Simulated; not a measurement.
## SrLi2SiO4: ¹⁷O NMR of the central transition

Cell: a Materials Project structure (computed, not necessarily an observed phase), taken as it stands.

Space group P3_121 (No. 152); a = 5.0812, c = 12.5812 Å, γ = 120.00°.

| site | Wyckoff | site symmetry | x | y | z |
| --- | --- | --- | --- | --- | --- |
| Li | 6c | 1 | 0.6641 | 0.5920 | 0.7454 |
| Sr | 3b | .2. | 0.4193 | 0.0000 | 0.8333 |
| Si | 3a | .2. | 0.2773 | 0.0000 | 0.3333 |
| O13 | 6c | 1 | 0.5506 | 0.5148 | 0.1064 |
| O19 | 6c | 1 | 0.0666 | 0.7610 | 0.9960 |

One atom of each set is listed.

The numbers come from a DFT calculation (r2SCAN, plane waves and PAW, scalar-relativistic, 500 eV cutoff, Γ-centred 6×6×2 k-points, Fermi–Dirac smearing 0.02 eV).

¹⁷O has I = 5/2 and Q = -25.58 mb (Pyykkö 2018); at 18.8 T its Larmor frequency is ν₀ = 108.6 MHz. Only the quadrupole interaction is simulated: positions count from each site's isotropic chemical shift, and J coupling is left out, as are shift anisotropy and dipolar coupling, which fast spinning averages.

**Question.** What does the ¹⁷O spectrum (fast magic-angle spinning) show for each site?

**Answer.** 

```json
{"site": "O13", "first shell": "1 Si at 1.66 Å, 2 Li at 1.98–2.02 Å; also 2 Sr at 2.67–2.70 Å, 2 Li at 3.21–3.27 Å", "C_Q (MHz)": "-2.53", "η": "0.25", "P_Q (MHz)": "2.55", "δ_QIS (ppm)": "-3.32", "breadth (kHz)": "0.821"}
{"site": "O19", "first shell": "1 Si at 1.66 Å, 2 Li at 1.96–2.04 Å; also 2 Sr at 2.59–2.67 Å", "C_Q (MHz)": "-2.62", "η": "0.19", "P_Q (MHz)": "2.64", "δ_QIS (ppm)": "-3.55", "breadth (kHz)": "0.867"}
```

δ_QIS = −(ν_Q²/30ν₀²)[I(I+1) − 3/4](1 + η²/3) × 10⁶ ppm with ν_Q = 3|C_Q|/[2I(2I−1)]; it falls as 1/B₀² in ppm, and the breadth as 1/B₀ in kHz.

At O13 and O19 V_zz points along its shortest bond, to Si (within 4°) in each case.

At this cell the principal stresses reach 5 GPa in size with r2SCAN, which can matter for small gradients. The largest force is 0.5 eV/Å, so the atoms aren't at the calculated equilibrium and relaxing them would move these values.

Cost: the run behind this (24 atoms in its input) took 1.9 min of wall time on one thread of Arm Neoverse V2. The command was `dft run input.yaml --threads 1 --pin off --max-ram 2560MiB --backend cpu --events-out ev --progress --plain --runs-dir out`. The host was shared, so the time is rough. The program was a development build.
